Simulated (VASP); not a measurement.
BaAs2Rh2:

```xyz
5
Lattice="-2.0306 2.0306 6.5302 2.0306 -2.0306 6.5302 2.0306 2.0306 -6.5302" Properties=species:S:1:pos:R:3 pbc="T T T"
Ba    0.0000    0.0000    0.0000
As    0.0000    0.0000    4.6333
As    0.0000    0.0000    8.4270
Rh    0.0000    2.0306    3.2651
Rh    2.0306    0.0000    3.2651
```

The cell is a database's computed one.

* Program: VASP 6.6.1
* Task: relaxation of cell and atoms
* Functional: PBEsol
* Potentials or basis: VASP PAW PBE potentials, release 64 (Ba_sv, As, Rh_pv)
* Cutoff: 600 eV
* k mesh: 12 × 12 × 12
* Occupations: gaussian, width 0.1 eV
* Spin: no spin polarisation

At the start: pressure -2.6 GPa; volume 21.54 Å³/atom.

Where does the relaxation end?

Over 10 steps the energy falls by 6.2 meV/atom and the volume is 20.81 Å³/atom (-3.4 %); space group I4/mmm (No. 139, to 0.05 Å).

The path:
```
step  energy change (eV)  largest force (eV/Å)  pressure (GPa)  volume (Å³)
   1              0.0000                0.0134           -2.61       107.71
   2              0.0089                0.6965            3.46       102.32
   3             -0.0211                0.3121           -0.01       105.20
   4             -0.0276                0.1653            0.00       104.71
   5             -0.0303                0.0077            0.01       104.14
   6             -0.0307                0.0086           -0.04       104.14
   7             -0.0309                0.0096           -0.08       104.14
   8             -0.0309                0.0098           -0.09       104.14
   9             -0.0308                0.0300            0.21       103.89
  10             -0.0309                0.0024            0.00       104.06
```

Final structure:
```yaml
crystal:
  lattice:
    - [-2.01345, 2.01345, 6.41721]
    - [2.01345, -2.01345, 6.41721]
    - [2.01345, 2.01345, -6.41721]
  atoms:
    - { symbol: Ba, position: [0.00000, 0.00000, 0.00000] }
    - { symbol: As, position: [0.35712, 0.35712, 0.00000] }
    - { symbol: As, position: [0.64288, 0.64288, 0.00000] }
    - { symbol: Rh, position: [0.75000, 0.25000, 0.50000] }
    - { symbol: Rh, position: [0.25000, 0.75000, 0.50000] }
```

Caveat: the PAW data sets were made with another functional, which shifts forces and pressure a little.

Cost: the PBEsol cell relaxation behind this (5 atoms in its input) needed 95 min of wall time on one MPI rank of AMD EPYC 9R45 (Zen 5). Command: `mpirun -np 1 vasp_std > vasp.out`. The host was shared with other jobs.
